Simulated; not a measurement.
The system is TiCo3.

```
CELL_PARAMETERS angstrom
3.57100 0.00000 0.00000
0.00000 3.57100 0.00000
0.00000 0.00000 3.57100
ATOMIC_POSITIONS crystal
Co 0.50000 0.50000 0.00000
Co 0.50000 0.00000 0.50000
Co 0.00000 0.50000 0.50000
Ti 0.00000 0.00000 0.00000
```

Base run:

| Quantity | Value |
| --- | --- |
| Program | unnamed code |
| Functional | PBE |
| Potentials or basis | built-in PAW |
| Cutoff | 420 eV (not typed: the program's choice for these potentials) |
| k mesh | 8 × 8 × 8 |
| Occupations | fermi-dirac, width 0.05 eV |
| Spin | no spin polarisation |

Its results: band gap on the k mesh none (metal or under the smearing width); pressure 0.8 GPa.

Task: The run is repeated on the same cell with these changes: k mesh from 8 × 8 × 8 to 6 × 6 × 6; spin from no spin polarisation to non-collinear spin, random start. What comes out?

Result: Band gap on the k mesh none (metal or under the smearing width); pressure 5.9 GPa; net moment 2.64 μB per cell.

Several settings changed at once, so the effect can't be laid on one alone.

Caveats: the starting moments weren't kept (some runs).

Of two timed runs behind this (PBE single point; inputs of 4 atoms), the shorter took 1.6 s of wall time and the longer 88 s, on 2 threads of Arm Neoverse V2. The hosts were shared with other jobs. The program was a development build.
